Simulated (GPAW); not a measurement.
# Cu (I4/mmm) in GPAW: notebook

The runs below take Cu through relaxation of cell and atoms, with PBEsol, PBEsol+D3, PBEsol+D3(BJ), PBEsol+D3(BJ)+ATM, PBEsol+D4.

Everything below comes from runs of GPAW 26.7.0. Logs are shortened: lines on timing, memory, paths and dates and some standing lists are left out, and cuts for length are marked. The log counts tension as positive stress, the text compression.

## Step 1: The structure

The structure is tetragonal, space group I4/mmm (No. 139). The conventional cell has a = 2.886 Å, b = 2.886 Å, c = 2.752 Å, α = 90.00°, β = 90.00°, γ = 90.00°. Around Cu (site symmetry 4/mmm) lie 10 Cu at 2.46 to 2.75 Å.

This isn't the form of Cu at room conditions, which is fcc.

## Step 2: Relaxation of cell and atoms, PBEsol

The input, run.py:

```python
from ase import Atoms
from ase.filters import FrechetCellFilter
from ase.io import write
from ase.optimize import BFGS
from gpaw import GPAW, PW, setup_paths

setup_paths.insert(0, '.')

atoms = Atoms(['Cu'],
              cell=[[-1.44279332, 1.44279332, 1.37608145],
                    [1.44279332, -1.44279332, 1.37608145],
                    [1.44279332, 1.44279332, -1.37608145]],
              scaled_positions=[[0.0, 0.0, 0.0]],
              pbc=True)

calc = GPAW(mode=PW(600),
            xc='PBEsol',
            kpts={'size': (13, 13, 13), 'gamma': True},
            occupations={'name': 'fermi-dirac', 'width': 0.05},
            nbands=14,
            convergence={'density': 1e-05, 'forces': 0.0001},
            maxiter=150,
            txt='gpaw.txt')
atoms.calc = calc
opt = BFGS(FrechetCellFilter(atoms), trajectory='relax.traj', logfile='-')
done = opt.run(fmax=0.02, steps=60)
calc.write('gs.gpw')
write('result.traj', atoms)
print('Converged:', done)
print('Cell:', atoms.cell.cellpar().round(4))
print('Volume:', round(atoms.get_volume(), 4))
print(atoms.get_scaled_positions().round(5))
```

Potentials or basis: PAW data sets generated in the run's folder for this functional, pw.

Launch:

```sh
gpaw-setup -f PBEsol Cu
OMP_NUM_THREADS=1 python run.py
```

gpaw.txt:

```text
__  _  _
 | _ |_)|_||  |
 |__||  | ||/\| - 26.7.0

Input parameters:
  mode=PW(ecut=600.0),
  convergence={'density': 1e-05, 'forces': 0.0001},
  kpts=MonkhorstPack(size=(13, 13, 13), gamma=True),
  maxiter=150,
  nbands=14,
  occupations=Occupations(name='fermi-dirac', width=0.05),
  xc=XC(name='PBEsol')

Diagonalizing LCAO Hamiltonian
Converting LCAO to pw mode

       Cu

Atoms  # Å, Bohr magnetons
|   | symbol |        x |        y |        z |    initial magnetic moments |
|---|--------|----------|----------|----------|-----------------------------|
| 0 |     Cu | 0.000000 | 0.000000 | 0.000000 | ( 0.0000,  0.0000,  0.0000) |

Unit cell  # Å
| periodic |         x |         y |         z |  lengths |     angles |
|----------|-----------|-----------|-----------|----------|------------|
|      yes | -1.442793 |  1.442793 |  1.376081 | 2.461078 | 108.218096 |
|      yes |  1.442793 | -1.442793 |  1.376081 | 2.461078 | 108.218096 |
|      yes |  1.442793 |  1.442793 | -1.376081 | 2.461078 | 112.007635 |

Number of symmetries: 16
Symmetry operations  # r_c * U_cc + t_c -> r_c
|    | kind |            matrix            |
|----|------|------------------------------|
|  0 |  σ   |  1, 1, 1,  0, 0,-1,  0,-1, 0 |
|  1 |  C4  |  1, 1, 1,  0, 0,-1, -1, 0, 0 |
|  2 |  E   |  1, 0, 0,  0, 1, 0,  0, 0, 1 |
|  3 |  σ   |  1, 0, 0,  0, 1, 0, -1,-1,-1 |
|  4 |  σ   |  0, 1, 0,  1, 0, 0,  0, 0, 1 |
|  5 |  C2  |  0, 1, 0,  1, 0, 0, -1,-1,-1 |
|  6 |  C2  |  0, 0, 1, -1,-1,-1,  1, 0, 0 |
|  7 |  S4  |  0, 0, 1, -1,-1,-1,  0, 1, 0 |
|  8 |  C4  |  0, 0,-1,  1, 1, 1,  0,-1, 0 |
[... 117 lines left out ...]
SCF iterations
|iter     | |      energy | eigst |  dens |force |
|---------|-|-------------|-------|-------|------|
|iter:   1| |   -5.233624 | -0.43 |       |      |
|iter:   2| |   -4.841388 | -3.05 | -0.88 |      |
|iter:   3| |   -4.216503 | -1.94 | -0.98 |      |
|iter:   4| |   -4.206166 | -3.94 | -1.82 |      |
|iter:   5| |   -4.198761 | -3.60 | -1.96 |      |
|iter:   6| |   -4.198777 | -6.41 | -3.51 |      |
|iter:   7| |   -4.198782c| -6.12 | -3.63 |      |
|iter:   8| |   -4.198782c| -7.59c| -4.64 |      |
|iter:   9| |   -4.198782c| -8.06c| -5.08c|      |
|iter:  10| |   -4.198782c| -9.13c| -6.00c|-24.03c|

Converged in 10 steps
Energy contributions relative to reference atoms: (reference = -44984.480490)

Energy contributions:
  Kinetic:         -13.176782
  Coulomb:          10.576938
  Zero:              0.058644
  External:          0.000000
  Xc:               -1.656290
  Entropy:          -0.002584
  Spinorbit:         0.000000
  ----------------------------
  Free energy:      -4.200074
  Extrapolated:     -4.198782
[... 9 lines left out ...]
|          2 |         5.138 |     2.000 |
|          3 |         5.138 |     2.000 |
|          4 |         6.010 |     2.000 |
|          5 |         6.219 |     2.000 |
|          6 |        33.586 |     0.000 |
|          7 |        33.586 |     0.000 |
|          8 |        34.871 |     0.000 |
|          9 |        37.125 |     0.000 |
|         10 |        37.220 |     0.000 |
|         11 |        37.220 |     0.000 |
|         12 |        37.417 |     0.000 |
|         13 |        38.151 |     0.000 |

No gap
No difference between direct/indirect transitions

Stress tensor  # eV/Ang^3
|         x |         y |         z |
|-----------|-----------|-----------|
| -0.004103 |  0.000000 | -0.000000 |
|  0.000000 | -0.004103 |  0.000000 |
| -0.000000 |  0.000000 | -0.004021 |

Forces  # eV/Ang
|       x |       y |       z |
|---------|---------|---------|
| 0.00000 | 0.00000 | 0.00000 |  # Cu   0

Interpolating wave functions to new cell

       Cu

Atoms  # Å, Bohr magnetons
|   | symbol |        x |        y |        z |    initial magnetic moments |
|---|--------|----------|----------|----------|-----------------------------|
| 0 |     Cu | 0.000000 | 0.000000 | 0.000000 | ( 0.0000,  0.0000,  0.0000) |

Unit cell  # Å
| periodic |         x |         y |         z |  lengths |     angles |
|----------|-----------|-----------|-----------|----------|------------|
|      yes | -1.443763 |  1.443763 |  1.376987 | 2.462721 | 108.217748 |
|      yes |  1.443763 | -1.443763 |  1.376987 | 2.462721 | 108.217748 |
|      yes |  1.443763 |  1.443763 | -1.376987 | 2.462721 | 112.008348 |

Number of symmetries: 16
Symmetry operations  # r_c * U_cc + t_c -> r_c
|    | kind |            matrix            |
|----|------|------------------------------|
|  0 |  σ   |  1, 1, 1,  0, 0,-1,  0,-1, 0 |
|  1 |  C4  |  1, 1, 1,  0, 0,-1, -1, 0, 0 |
|  2 |  E   |  1, 0, 0,  0, 1, 0,  0, 0, 1 |
|  3 |  σ   |  1, 0, 0,  0, 1, 0, -1,-1,-1 |
|  4 |  σ   |  0, 1, 0,  1, 0, 0,  0, 0, 1 |
|  5 |  C2  |  0, 1, 0,  1, 0, 0, -1,-1,-1 |
|  6 |  C2  |  0, 0, 1, -1,-1,-1,  1, 0, 0 |
|  7 |  S4  |  0, 0, 1, -1,-1,-1,  0, 1, 0 |
|  8 |  C4  |  0, 0,-1,  1, 1, 1,  0,-1, 0 |
[... 117 lines left out ...]
SCF iterations
|iter     | |      energy | eigst |  dens |force |
|---------|-|-------------|-------|-------|------|
|iter:   1| |   -4.198961 | -4.58 |       |      |
|iter:   2| |   -4.198928 | -6.98 | -2.89 |      |
|iter:   3| |   -4.198874c| -6.03 | -2.97 |      |
|iter:   4| |   -4.198873c| -7.10 | -3.71 |      |
|iter:   5| |   -4.198874c| -6.55 | -3.88 |      |
|iter:   6| |   -4.198874c| -8.34c| -4.85 |      |
|iter:   7| |   -4.198874c| -7.79c| -4.95 |      |
|iter:   8| |   -4.198874c| -9.07c| -6.50c|      |
|iter:   9| |   -4.198874c|-10.16c| -6.72c|-24.88c|

Converged in 9 steps
Energy contributions relative to reference atoms: (reference = -44984.480490)

Energy contributions:
  Kinetic:         -13.240251
  Coulomb:          10.625157
  Zero:              0.058456
  External:          0.000000
  Xc:               -1.640939
  Entropy:          -0.002593
  Spinorbit:         0.000000
  ----------------------------
  Free energy:      -4.200170
  Extrapolated:     -4.198874
[... 9 lines left out ...]
|          2 |         5.118 |     2.000 |
|          3 |         5.118 |     2.000 |
|          4 |         5.988 |     2.000 |
|          5 |         6.196 |     2.000 |
|          6 |        33.537 |     0.000 |
|          7 |        33.537 |     0.000 |
|          8 |        34.822 |     0.000 |
|          9 |        37.067 |     0.000 |
|         10 |        37.147 |     0.000 |
|         11 |        37.147 |     0.000 |
|         12 |        37.354 |     0.000 |
|         13 |        38.093 |     0.000 |

No gap
No difference between direct/indirect transitions

Stress tensor  # eV/Ang^3
|         x |         y |         z |
|-----------|-----------|-----------|
| -0.002106 |  0.000000 |  0.000000 |
|  0.000000 | -0.002106 | -0.000000 |
|  0.000000 | -0.000000 | -0.001922 |

Forces  # eV/Ang
|       x |        y |        z |
|---------|----------|----------|
| 0.00000 | -0.00000 | -0.00000 |  # Cu   0

Interpolating wave functions to new cell

       Cu

Atoms  # Å, Bohr magnetons
|   | symbol |        x |         y |        z |    initial magnetic moments |
|---|--------|----------|-----------|----------|-----------------------------|
| 0 |     Cu | 0.000000 | -0.000000 | 0.000000 | ( 0.0000,  0.0000,  0.0000) |

Unit cell  # Å
| periodic |         x |         y |         z |  lengths |     angles |
|----------|-----------|-----------|-----------|----------|------------|
|      yes | -1.444767 |  1.444767 |  1.377862 | 2.464388 | 108.216173 |
|      yes |  1.444767 | -1.444767 |  1.377862 | 2.464388 | 108.216173 |
|      yes |  1.444767 |  1.444767 | -1.377862 | 2.464388 | 112.011575 |

Number of symmetries: 16
Symmetry operations  # r_c * U_cc + t_c -> r_c
|    | kind |            matrix            |
|----|------|------------------------------|
|  0 |  σ   |  1, 1, 1,  0, 0,-1,  0,-1, 0 |
|  1 |  C4  |  1, 1, 1,  0, 0,-1, -1, 0, 0 |
|  2 |  E   |  1, 0, 0,  0, 1, 0,  0, 0, 1 |
|  3 |  σ   |  1, 0, 0,  0, 1, 0, -1,-1,-1 |
|  4 |  σ   |  0, 1, 0,  1, 0, 0,  0, 0, 1 |
|  5 |  C2  |  0, 1, 0,  1, 0, 0, -1,-1,-1 |
|  6 |  C2  |  0, 0, 1, -1,-1,-1,  1, 0, 0 |
|  7 |  S4  |  0, 0, 1, -1,-1,-1,  0, 1, 0 |
|  8 |  C4  |  0, 0,-1,  1, 1, 1,  0,-1, 0 |
[... 117 lines left out ...]
SCF iterations
|iter     | |      energy | eigst |  dens |force |
|---------|-|-------------|-------|-------|------|
|iter:   1| |   -4.199020 | -4.42 |       |      |
|iter:   2| |   -4.198985 | -6.96 | -2.88 |      |
|iter:   3| |   -4.198930c| -6.02 | -2.97 |      |
|iter:   4| |   -4.198929c| -7.09 | -3.71 |      |
|iter:   5| |   -4.198929c| -6.54 | -3.87 |      |
|iter:   6| |   -4.198929c| -8.33c| -4.85 |      |
|iter:   7| |   -4.198929c| -7.78c| -4.94 |      |
|iter:   8| |   -4.198929c| -9.06c| -6.47c|      |
|iter:   9| |   -4.198929c|-10.14c| -6.67c|-24.58c|

Converged in 9 steps
Energy contributions relative to reference atoms: (reference = -44984.480490)

Energy contributions:
  Kinetic:         -13.304305
  Coulomb:          10.673833
  Zero:              0.058298
  External:          0.000000
  Xc:               -1.625454
  Entropy:          -0.002603
  Spinorbit:         0.000000
  ----------------------------
  Free energy:      -4.200231
  Extrapolated:     -4.198929
[... 9 lines left out ...]
|          2 |         5.098 |     2.000 |
|          3 |         5.098 |     2.000 |
|          4 |         5.965 |     2.000 |
|          5 |         6.172 |     2.000 |
|          6 |        33.487 |     0.000 |
|          7 |        33.487 |     0.000 |
|          8 |        34.773 |     0.000 |
|          9 |        37.008 |     0.000 |
|         10 |        37.074 |     0.000 |
|         11 |        37.074 |     0.000 |
|         12 |        37.289 |     0.000 |
|         13 |        38.035 |     0.000 |

No gap
No difference between direct/indirect transitions

Stress tensor  # eV/Ang^3
|         x |         y |        z |
|-----------|-----------|----------|
| -0.000090 |  0.000000 | 0.000000 |
|  0.000000 | -0.000090 | 0.000000 |
|  0.000000 |  0.000000 | 0.000192 |

Forces  # eV/Ang
|        x |        y |       z |
|----------|----------|---------|
| -0.00000 | -0.00000 | 0.00000 |  # Cu   0

# Writing to gs.gpw (mode='')
```

Wall time 67 s (1 thread of Intel Xeon Platinum 8259CL at 2.50GHz (Skylake/Cascade Lake), shared host); peak memory 0.17 GiB.

Results:

| Item | Value |
| --- | --- |
| Free energy | -4.2002 eV |
| Relaxed volume | 11.50 Å³/atom |
| Relaxed cell | a = 2.464 Å, b = 2.464 Å, c = 2.464 Å, α = 108.22°, β = 108.22°, γ = 112.01° |
| Space group after relaxing (to 0.05 Å) | I4/mmm (No. 139) |
| Energy gained by relaxing | 0.1 meV/atom |
| Ionic steps | 3 |
| Pressure after relaxing | 0.0 GPa |
| Band gap on the k mesh | none (metal or under the smearing width) |

The path:
| step | energy change (eV) | largest force (eV/Å) | pressure (GPa) | volume (Å³) |
| --- | --- | --- | --- | --- |
| 1 | 0.0000 | 0.0000 | 0.65 | 11.46 |
| 2 | -0.0001 | 0.0000 | 0.33 | 11.48 |
| 3 | -0.0001 | 0.0000 | 0.00 | 11.50 |

Final structure:
```yaml
crystal:
  lattice:
    - [-1.44477, 1.44477, 1.37786]
    - [1.44477, -1.44477, 1.37786]
    - [1.44477, 1.44477, -1.37786]
  atoms:
    - { symbol: Cu, position: [0.00000, 0.00000, 0.00000] }
```

Caveat: with this Cu data set, volumes or pressures lay over 1.5 % or 2 GPa off other programs in two to four cells of ten; the real-space grid changes only in steps as the cell moves.

## Step 3: Relaxation of cell and atoms, PBEsol+D3

Edit run.py of step 2 so:

```diff
@@ -1,2 +1,3 @@
 from ase import Atoms
+from ase.calculators.mixing import SumCalculator
 from ase.filters import FrechetCellFilter
@@ -4,2 +5,3 @@
 from ase.optimize import BFGS
+from dftd3.ase import DFTD3
 from gpaw import GPAW, PW, setup_paths
@@ -23,3 +25,3 @@
             txt='gpaw.txt')
-atoms.calc = calc
+atoms.calc = SumCalculator([calc, DFTD3(method='pbesol', damping='d3zero')])
 opt = BFGS(FrechetCellFilter(atoms), trajectory='relax.traj', logfile='-')
```

Potentials or basis: PAW data sets generated in the run's folder for this functional, pw.

Launch:

```sh
gpaw-setup -f PBEsol Cu
OMP_NUM_THREADS=1 python run.py
```

It took 95 s on 1 thread of Intel Xeon Platinum 8259CL at 2.50GHz (Skylake/Cascade Lake), shared host; peak memory 0.2 GiB.

Results (log left out):

```
Free energy                            : -4.6131 eV
Relaxed volume                         : 10.98 Å³/atom
Relaxed cell                           : a = 2.426 Å, b = 2.426 Å, c = 2.426 Å, α = 108.19°, β = 108.19°, γ = 112.06°
Space group after relaxing (to 0.05 Å) : I4/mmm (No. 139)
Energy gained by relaxing              : 10.3 meV/atom
Ionic steps                            : 4
Pressure after relaxing                : 0.0 GPa
Band gap on the k mesh                 : none (metal or under the smearing width)
Dispersion energy per atom             : -0.427 eV
```

The path:
| step | energy change (eV) | largest force (eV/Å) | pressure (GPa) | volume (Å³) |
| --- | --- | --- | --- | --- |
| 1 | 0.0000 | 0.0000 | -6.97 | 11.46 |
| 2 | -0.0078 | 0.0000 | -3.69 | 11.22 |
| 3 | -0.0102 | 0.0000 | 0.30 | 10.96 |
| 4 | -0.0103 | 0.0000 | -0.01 | 10.98 |

Final structure:
```xyz
1
Lattice="-1.4229 1.4229 1.3558 1.4229 -1.4229 1.3558 1.4229 1.4229 -1.3558" Properties=species:S:1:pos:R:3 pbc="T T T"
Cu    0.0000    0.0000    0.0000
```

Levels at points of the mesh, in eV from the Fermi level:
```csv
k point,band 2,band 3,band 4,band 5,band 6,band 7,band 8,band 9,band 10
"(0.00, 0.00, 0.00)",-3.41,-3.19,-3.19,-2.27,-2.04,25.86,25.86,27.19,29.59
```

Caveat: with this Cu data set, volumes or pressures lay over 1.5 % or 2 GPa off other programs in two to four cells of ten; the real-space grid changes only in steps as the cell moves; pairwise dispersion overbinds metals, which lowers pressure and volume.

## Step 4: Relaxation of cell and atoms, PBEsol+D3(BJ)

Edit run.py of step 3 so:

```diff
@@ -25,3 +25,3 @@
             txt='gpaw.txt')
-atoms.calc = SumCalculator([calc, DFTD3(method='pbesol', damping='d3zero')])
+atoms.calc = SumCalculator([calc, DFTD3(method='pbesol', damping='d3bj')])
 opt = BFGS(FrechetCellFilter(atoms), trajectory='relax.traj', logfile='-')
```

Launch:

```sh
gpaw-setup -f PBEsol Cu
OMP_NUM_THREADS=1 python run.py
```

Wall time 1.7 min (1 thread of Intel Xeon Platinum 8259CL at 2.50GHz (Skylake/Cascade Lake), shared host); peak memory 0.19 GiB.

Results (log left out):

```
Free energy                            : -4.7500 eV
Relaxed volume                         : 10.99 Å³/atom
Relaxed cell                           : a = 2.427 Å, b = 2.427 Å, c = 2.427 Å, α = 108.24°, β = 108.24°, γ = 111.97°
Space group after relaxing (to 0.05 Å) : I4/mmm (No. 139)
Energy gained by relaxing              : 9.9 meV/atom
Ionic steps                            : 4
Pressure after relaxing                : 0.0 GPa
Band gap on the k mesh                 : none (metal or under the smearing width)
Dispersion energy per atom             : -0.563 eV
```

Stress tensor (GPa, compression positive):
```
-0.12  0.00  0.00
 0.00 -0.12  0.00
 0.00  0.00  0.22
```

Step by step:
```csv
step,energy change (eV),largest force (eV/Å),pressure (GPa),volume (Å³)
1,0.0000,0.0000,-6.93,11.46
2,-0.0076,0.0000,-3.57,11.22
3,-0.0099,0.0000,0.26,10.98
4,-0.0099,0.0000,0.00,10.99
```

Final structure:
```
Cu
1.0
    -1.42265    1.42265    1.35780
     1.42265   -1.42265    1.35780
     1.42265    1.42265   -1.35780
Cu
1
Direct
  0.00000 0.00000 0.00000
```

Levels at points of the mesh, in eV from the Fermi level:
```
           k point  band 2  band 3  band 4  band 5  band 6  band 7  band 8  band 9  band 10
(0.00, 0.00, 0.00)   -3.40   -3.19   -3.19   -2.26   -2.05   25.87   25.87   27.14    29.59
```

Caveat: with this Cu data set, volumes or pressures lay over 1.5 % or 2 GPa off other programs in two to four cells of ten; the real-space grid changes only in steps as the cell moves; pairwise dispersion overbinds metals, which lowers pressure and volume.

(Part 1 of 2 ends here.)
